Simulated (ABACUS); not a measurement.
# InP (F-43m) in ABACUS: notebook

Aim: see how the results for InP move with the level of theory and the settings. Levels: HCTH407, PBE. Tasks: single point.

Program: ABACUS 3.10.1. These are calculated values, not measurements. Logs are shortened: lines on timing, memory, paths and dates and some standing lists are left out, and cuts for length are marked.

**Experimental background.**

From a printed reference work, data compilation, for a bulk crystal of InP at 1.6 K: band gap 1.4236 eV (direct).

The runs below are set against these values where they give the same quantity.

## (1) The structure

It takes space group F-43m (No. 216, cubic). Conventional cell: a = 5.861 Å, b = 5.861 Å, c = 5.861 Å, α = 90.00°, β = 90.00°, γ = 90.00°. Around In (site symmetry -43m) lie 4 P at 2.54 Å. Around P (site symmetry -43m) lie 4 In at 2.54 Å.

## (2) Single point, HCTH407

Contents of run_abacus.py:

```python
"""ABACUS run from a structure file: ASE reads it, the script writes STRU, KPT and INPUT."""
import re
import subprocess
import spglib
from ase import Atoms
from ase.io import read
from ase.units import Bohr

atoms = read("InP.cif")
cell, frac, numbers = spglib.standardize_cell((atoms.cell[:], atoms.get_scaled_positions(), atoms.numbers), to_primitive=True, symprec=1e-4)
atoms = Atoms(numbers=numbers, cell=cell, scaled_positions=frac, pbc=True)  # the primitive cell
atoms = atoms[(-atoms.numbers).argsort(kind="stable")]  # ABACUS lists atoms element by element
pseudo = {'In': 'In.upf', 'P': 'P.upf'}
orbital = {}
magmoms = None
kmesh = [6, 6, 6]
params = {
    'suffix': 'InP',
    'calculation': 'scf',
    'basis_type': 'pw',
    'pseudo_dir': './',
    'symmetry': 1,
    'dft_functional': 'GGA_XC_HCTH_407',
    'ecutwfc': 71,
    'pseudo_rcut': 10,
    'nspin': 1,
    'nbands': 19,
    'ks_solver': 'dav',
    'smearing_method': 'fd',
    'smearing_sigma': 0.00367493,
    'scf_thr': 1e-08,
    'scf_nmax': 100,
    'mixing_type': 'broyden',
    'mixing_beta': 0.7,
    'cal_force': 1,
    'cal_stress': 1,
    'out_chg': 1,
    'out_pot': 2,
    'out_elf': 1,
}

symbols = atoms.get_chemical_symbols()
elements = list(dict.fromkeys(symbols))
lines = ["ATOMIC_SPECIES"] + [f"{e} {atoms.get_masses()[symbols.index(e)]:.4f} {pseudo[e]}" for e in elements]
if orbital:
    lines += ["", "NUMERICAL_ORBITAL"] + [orbital[e] for e in elements]
lines += ["", "LATTICE_CONSTANT", f"{1 / Bohr:.10f}", "", "LATTICE_VECTORS"]
lines += [" ".join(f"{x:.10f}" for x in v) for v in atoms.cell]
lines += ["", "ATOMIC_POSITIONS", "Direct"]
for e in elements:
    lines += ["", e, "0.0", str(symbols.count(e))]
    for i, p in enumerate(atoms.get_scaled_positions(wrap=False)):
        if symbols[i] == e:
            mag = "" if magmoms is None else " mag " + " ".join(str(x) for x in (magmoms[i] if isinstance(magmoms[i], list) else [magmoms[i]]))
            lines.append(" ".join(f"{x:.10f}" for x in p) + " 1 1 1" + mag)
open("STRU", "w").write("\n".join(lines) + "\n")
open("KPT", "w").write("K_POINTS\n0\nGamma\n%d %d %d 0 0 0\n" % tuple(kmesh))
open("INPUT", "w").write("INPUT_PARAMETERS\n" + "".join(f"{k:<20s}{v}\n" for k, v in params.items()))

done = subprocess.run(['mpirun', '-np', '4', 'abacus'])
if done.returncode:
    raise SystemExit(done.returncode)
log = open("OUT.InP/running_scf.log").read()
print("final energy (eV):", re.findall(r"FINAL_ETOT_IS (\S+)", log))
```

Contents of InP.cif:

```cif
data_InP
_cell_length_a 5.86100000
_cell_length_b 5.86100000
_cell_length_c 5.86100000
_cell_angle_alpha 90.00000000
_cell_angle_beta 90.00000000
_cell_angle_gamma 90.00000000
_space_group_name_H-M_alt 'F-43m'
_space_group_name_Hall 'F -4 2 3'
_space_group_IT_number 216
loop_
_space_group_symop_operation_xyz
'x,y,z'
'y,-x,-z'
'-x,-y,z'
'-y,x,-z'
'x,-y,-z'
'y,x,z'
'-x,y,-z'
'-y,-x,z'
'z,x,y'
'-z,y,-x'
'z,-x,-y'
'-z,-y,x'
'-z,x,-y'
'z,y,x'
'-z,-x,y'
'z,-y,-x'
'y,z,x'
'-x,-z,y'
'-y,z,-x'
'x,-z,-y'
'-y,-z,x'
'x,z,y'
'y,-z,-x'
'-x,z,-y'
'x,y+1/2,z+1/2'
'y,-x+1/2,-z+1/2'
'-x,-y+1/2,z+1/2'
'-y,x+1/2,-z+1/2'
'x,-y+1/2,-z+1/2'
'y,x+1/2,z+1/2'
'-x,y+1/2,-z+1/2'
'-y,-x+1/2,z+1/2'
'z,x+1/2,y+1/2'
'-z,y+1/2,-x+1/2'
'z,-x+1/2,-y+1/2'
'-z,-y+1/2,x+1/2'
'-z,x+1/2,-y+1/2'
'z,y+1/2,x+1/2'
'-z,-x+1/2,y+1/2'
'z,-y+1/2,-x+1/2'
'y,z+1/2,x+1/2'
'-x,-z+1/2,y+1/2'
'-y,z+1/2,-x+1/2'
'x,-z+1/2,-y+1/2'
'-y,-z+1/2,x+1/2'
'x,z+1/2,y+1/2'
'y,-z+1/2,-x+1/2'
'-x,z+1/2,-y+1/2'
'x+1/2,y,z+1/2'
'y+1/2,-x,-z+1/2'
'-x+1/2,-y,z+1/2'
'-y+1/2,x,-z+1/2'
'x+1/2,-y,-z+1/2'
'y+1/2,x,z+1/2'
'-x+1/2,y,-z+1/2'
'-y+1/2,-x,z+1/2'
'z+1/2,x,y+1/2'
'-z+1/2,y,-x+1/2'
'z+1/2,-x,-y+1/2'
'-z+1/2,-y,x+1/2'
'-z+1/2,x,-y+1/2'
'z+1/2,y,x+1/2'
'-z+1/2,-x,y+1/2'
'z+1/2,-y,-x+1/2'
'y+1/2,z,x+1/2'
'-x+1/2,-z,y+1/2'
'-y+1/2,z,-x+1/2'
'x+1/2,-z,-y+1/2'
'-y+1/2,-z,x+1/2'
'x+1/2,z,y+1/2'
'y+1/2,-z,-x+1/2'
'-x+1/2,z,-y+1/2'
'x+1/2,y+1/2,z'
'y+1/2,-x+1/2,-z'
'-x+1/2,-y+1/2,z'
'-y+1/2,x+1/2,-z'
'x+1/2,-y+1/2,-z'
'y+1/2,x+1/2,z'
'-x+1/2,y+1/2,-z'
'-y+1/2,-x+1/2,z'
'z+1/2,x+1/2,y'
'-z+1/2,y+1/2,-x'
'z+1/2,-x+1/2,-y'
'-z+1/2,-y+1/2,x'
'-z+1/2,x+1/2,-y'
'z+1/2,y+1/2,x'
'-z+1/2,-x+1/2,y'
'z+1/2,-y+1/2,-x'
'y+1/2,z+1/2,x'
'-x+1/2,-z+1/2,y'
'-y+1/2,z+1/2,-x'
'x+1/2,-z+1/2,-y'
'-y+1/2,-z+1/2,x'
'x+1/2,z+1/2,y'
'y+1/2,-z+1/2,-x'
'-x+1/2,z+1/2,-y'
loop_
_atom_site_label
_atom_site_type_symbol
_atom_site_symmetry_multiplicity
_atom_site_Wyckoff_symbol
_atom_site_fract_x
_atom_site_fract_y
_atom_site_fract_z
_atom_site_occupancy
In1 In 4 a 0.0000000000 0.0000000000 0.0000000000 1
P1 P 4 c 0.2500000000 0.2500000000 0.2500000000 1
```

Potentials or basis: unnamed-code NC PBE, plane waves.

Command:

```sh
> OMP_NUM_THREADS=1 python run_abacus.py > log
```

running log:

```text
[... set-up lines left out ...]
 PW ALGORITHM --------------- ION=   1  ELEC=   1--------------------------------
 Notice: Threshold on eigenvalues was too large.
 hsover_error=0.18 > DRHO=0.133839
 Origin diag ethr = 0.01
 New diag ethr = 0.000743549

 Density error is 0.134579917915
                          Error Threshold = 0.000743548712008
----------------------------------------------------------
     Energy           Rydberg                 eV
----------------------------------------------------------
 E_KohnSham     -148.3853504765      -2018.8862662080
 E_Harris       -148.6305239642      -2022.2220226382
 E_Fermi        0.4926355844         6.7026509848
----------------------------------------------------------

 PW ALGORITHM --------------- ION=   1  ELEC=   2--------------------------------

 Density error is 0.0092203751314
                          Error Threshold = 0.000747666210639
----------------------------------------------------------
     Energy           Rydberg                 eV
----------------------------------------------------------
 E_KohnSham     -148.4136594093      -2019.2714289971
 E_Harris       -147.9522623795      -2012.9938003520
 E_Fermi        0.5507414089         7.4932212855
----------------------------------------------------------

 PW ALGORITHM --------------- ION=   1  ELEC=   3--------------------------------

 Density error is 0.000899321219296
                          Error Threshold = 5.12243062856e-05
----------------------------------------------------------
     Energy           Rydberg                 eV
----------------------------------------------------------
 E_KohnSham     -148.4158112378      -2019.3007061271
 E_Harris       -148.3978156186      -2019.0558631669
 E_Fermi        0.5474960372         7.4490657379
----------------------------------------------------------

 PW ALGORITHM --------------- ION=   1  ELEC=   4--------------------------------

 Density error is 3.91924126098e-05
                          Error Threshold = 4.99622899609e-06
----------------------------------------------------------
     Energy           Rydberg                 eV
----------------------------------------------------------
 E_KohnSham     -148.4160441671      -2019.3038752922
 E_Harris       -148.3913591842      -2018.9680188695
 E_Fermi        0.5521343088         7.5121726616
----------------------------------------------------------

 PW ALGORITHM --------------- ION=   1  ELEC=   5--------------------------------

 Density error is 3.66190471929e-06
                          Error Threshold = 2.1773562561e-07
----------------------------------------------------------
     Energy           Rydberg                 eV
----------------------------------------------------------
 E_KohnSham     -148.4160721006      -2019.3042553470
 E_Harris       -148.4117672745      -2019.2456851836
 E_Fermi        0.5531696563         7.5262592870
----------------------------------------------------------

 PW ALGORITHM --------------- ION=   1  ELEC=   6--------------------------------

 Density error is 6.9560263133e-08
                          Error Threshold = 2.03439151072e-08
----------------------------------------------------------
     Energy           Rydberg                 eV
----------------------------------------------------------
 E_KohnSham     -148.4160771116      -2019.3043235247
 E_Harris       -148.4147929128      -2019.2868511042
 E_Fermi        0.5537056127         7.5335513466
----------------------------------------------------------

 PW ALGORITHM --------------- ION=   1  ELEC=   7--------------------------------

 Density error is 5.12126452189e-09
                          Error Threshold = 3.86445906294e-10
----------------------------------------------------------
     Energy           Rydberg                 eV
----------------------------------------------------------
 E_KohnSham     -148.4160775786      -2019.3043298795
 E_KS(sigma->0) -148.4160775582      -2019.3043296012
 E_Harris       -148.4164317336      -2019.3091484045
 E_band         -4.1762662090        -56.8210168073
 E_one_elec     -50.0395052696       -680.8223967678
 E_Hartree      37.4407631372        509.4077161343
 E_xc           -46.0969312643       -627.1809255089
 E_Ewald        -89.7204041410       -1220.7087231806
 E_entropy(-TS) -0.0000000409        -0.0000005566
 E_descf        0.0000000000         0.0000000000
 E_exx          0.0000000000         0.0000000000
 E_Fermi        0.5537690340         7.5344142385
----------------------------------------------------------

 charge density convergence is achieved
 final etot is -2019.3043299 eV
 EFERMI = 7.5344142385 eV
The vacuum level is 9.512042532 eV

 STATE ENERGY(eV) AND OCCUPATIONS    NSPIN == 1
 1/16 kpoint (Cartesian) = 0.0000 0.0000 0.0000 (868 pws)
       1       -7.73709     0.00925926
       2       -7.73709     0.00925926
       3       -7.73709     0.00925926
       4       -7.60528     0.00925926
       5       -7.60528     0.00925926
       6       -4.40216     0.00925926
[... 11 lines left out ...]
      18        18.7637        0.00000
      19        18.7637        0.00000

 2/16 kpoint (Cartesian) = 0.028437 0.028437 0.028437 (863 pws)
       1       -7.76079      0.0740741
       2       -7.72612      0.0740741
       3       -7.72612      0.0740741
       4       -7.60466      0.0740741
       5       -7.60466      0.0740741
       6       -4.10353      0.0740741
[... 11 lines left out ...]
      18        20.4893        0.00000
      19        20.4893        0.00000

 3/16 kpoint (Cartesian) = 0.056873 0.056873 0.056873 (856 pws)
       1       -7.80622      0.0740741
       2       -7.70874      0.0740741
       3       -7.70874      0.0740741
       4       -7.59856      0.0740741
       5       -7.59856      0.0740741
       6       -3.33513      0.0740741
[... 11 lines left out ...]
      18        22.2436        0.00000
      19        22.2436        0.00000

 4/16 kpoint (Cartesian) = 0.085310 0.085310 0.085310 (852 pws)
       1       -7.82809      0.0370370
       2       -7.70287      0.0370370
       3       -7.70287      0.0370370
       4       -7.59253      0.0370370
       5       -7.59253      0.0370370
       6       -2.77318      0.0370370
[... 11 lines left out ...]
      18        20.0212        0.00000
      19        20.0212        0.00000

 5/16 kpoint (Cartesian) = 0.0000 0.0000 0.056873 (861 pws)
       1       -7.78011      0.0555556
       2       -7.71473      0.0555556
       3       -7.71473      0.0555556
       4       -7.61409      0.0555556
       5       -7.59753      0.0555556
       6       -4.00439      0.0555556
[... 11 lines left out ...]
      18        19.6629        0.00000
      19        20.0130        0.00000

 6/16 kpoint (Cartesian) = 0.028437 0.028437 0.085310 (858 pws)
       1       -7.81653       0.222222
       2       -7.69876       0.222222
       3       -7.69454       0.222222
       4       -7.61753       0.222222
       5       -7.59058       0.222222
       6       -3.38238       0.222222
[... 11 lines left out ...]
      18        21.6511        0.00000
      19        22.4086        0.00000

[... levels at 10 further k points ...]

------------------------------------------------------------------------------------------
 TOTAL-FORCE (eV/Angstrom)
------------------------------------------------------------------------------------------
                       In1         0.0000000000         0.0000000000         0.0000000000
                        P1         0.0000000000         0.0000000000         0.0000000000
------------------------------------------------------------------------------------------

----------------------------------------------------------------
 TOTAL-STRESS (KBAR)
----------------------------------------------------------------
        41.5832295913        -0.0000000000         0.0000000000
        -0.0000000000        41.5832295913         0.0000000000
        -0.0000000000         0.0000000000        41.5832295913
----------------------------------------------------------------
 TOTAL-PRESSURE: 41.583230 KBAR

 --------------------------------------------
 !FINAL_ETOT_IS -2019.3043298795332703 eV
 --------------------------------------------
```

Run time: 7.7 s. Hardware: 4 MPI ranks of Intel Xeon Platinum 8488C (Sapphire Rapids), shared host; peak memory 0.36 GiB.

What came out:

```yaml
Free_energy: -2019.3043 eV
Pressure: 4.2 GPa
Band_gap_on_the_k_mesh: 1.04 eV, direct
```

Caveat: the potentials were made for another functional, which shifts forces and pressure; spin-orbit coupling is left out, which moves the levels of the heavy elements.

(Continued in part 2 of 2.)
